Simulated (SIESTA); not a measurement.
## NiH2O2 under changes of volume

One of the cells (7.800 Å³/atom); the others are scaled copies at fixed shape and fractional positions:

```
CELL_PARAMETERS angstrom
3.12680 0.00000 0.00000
-1.56340 2.70789 0.00000
0.00000 0.00000 4.60600
ATOMIC_POSITIONS crystal
Ni 0.00000 0.00000 0.00000
O 0.66667 0.33333 0.78470
O 0.33333 0.66667 0.21530
H 0.66667 0.33333 0.54630
H 0.33333 0.66667 0.45370
```

| Quantity | Value |
| --- | --- |
| Program | SIESTA 5.4.2 |
| Functional | LDA |
| Potentials or basis | PseudoDojo 0.4 standard (LDA files) |
| Basis | DZP (energy shift 0.003 Ry; two zetas on semicore shells) |
| Grid cutoff | 800 Ry |
| Energy shift | 0.003 Ry |
| k mesh | 8 × 8 × 4 |
| Occupations | fermi-dirac, width 0.05 eV |
| Spin | collinear spin, ferromagnetic start |
| Starting moments | [1.0, 0.0, 0.0, 0.0, 0.0] μB |

```csv
volume (Å³/atom),energy over the lowest point (meV/atom),pressure (GPa),gap on the mesh (eV),largest force (eV/Å)
7.332,0.00,-9.0,0.48,2.844
7.488,10.24,-12.0,0.50,2.832
7.644,23.22,-14.7,0.51,2.819
7.800,?,?,?,?
7.956,56.28,-19.1,0.52,3.008
8.112,75.83,-21.0,0.53,3.135
8.268,97.09,-22.6,0.53,3.254
```

Q: What does the run at 7.800 Å³/atom give?

A: Energy over the lowest point 38.67 meV/atom; pressure -17.0 GPa; gap on the mesh 0.51 eV; largest force 2.873 eV/Å.

Worked out: A Birch-Murnaghan fit of order 3 (a polynomial in V^(-2/3)) to the other rows has no minimum within the range. It gives 38.66 meV/atom at 7.800 Å³/atom, against the run's 38.67, and -dE/dV = -17.0 GPa, against -17.0. A parabola through the other rows of the gap, of slope 0.384 eV per unit of ln V there, gives 0.52 eV, against the run's 0.51.

Energies are extrapolated to zero smearing.

Caveats: short orbitals over semicore shells can move pressures by several GPa; the basis of atomic orbitals isn't converged, which shifts pressures, moduli and gaps; a cell with one magnetic atom can't hold antiferromagnetic order, which such compounds often take; forces of over 1 eV/Å show positions far from the minimum, so gaps and moduli don't describe the material at rest.

A mesh can miss the band edges.

Time and hardware: 7 timed runs behind this (LDA single point; inputs of 5 atoms) needed 72 to 81 s of wall time each (median 77 s), on one thread of Arm Neoverse V2. Launch command of the longest: `siesta < NiH2O2.fdf > NiH2O2.out 2>&1`. The hosts were shared, so the times are rough.
